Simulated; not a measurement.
Al2O3, 5 atoms in the cell. Symmetry: Pm, No. 6, monoclinic system. The conventional cell has a = 2.872 Å, b = 9.337 Å, c = 2.884 Å, α = 90.00°, β = 119.57°, γ = 90.00°. Al (site symmetry 1) has 3 O at 1.79 to 1.80 Å as nearest neighbours. Around O (site symmetry 1) lie 3 Al at 1.79 to 1.80 Å. Around O (site symmetry m) lie 6 Al at 2.17 to 2.18 Å. The cell comes from a database or a generator and needn't be the stable form of this composition. The cell isn't the ideal one: strained by -1 %.

| Item | Value |
| --- | --- |
| Program | unnamed code |
| Task | single point |
| Functional | PBE |
| Potentials or basis | built-in PAW |
| Cutoff | 420 eV (not typed: the program's choice for these potentials) |
| k mesh | 8 × 8 × 3 |
| Occupations | fermi-dirac, width 0.05 eV |
| Spin | no spin polarisation |

Potentials or basis: built-in PAW.

Launch:

```console
$ dft run input.yaml --threads 2 --pin off --max-ram 5632MiB --backend cpu --events-out ev --progress --plain --runs-dir out
```

Hardware: 2 threads of Arm Neoverse V1, on a shared host.

Problem. Estimate the wall time of this run.

Solution. Wall time 4.4 s on 2 threads of Arm Neoverse V1 (shared host), peak memory 0.37 GiB. Counts: scf iterations 7, plane waves 1315, k points 68, bands 17.
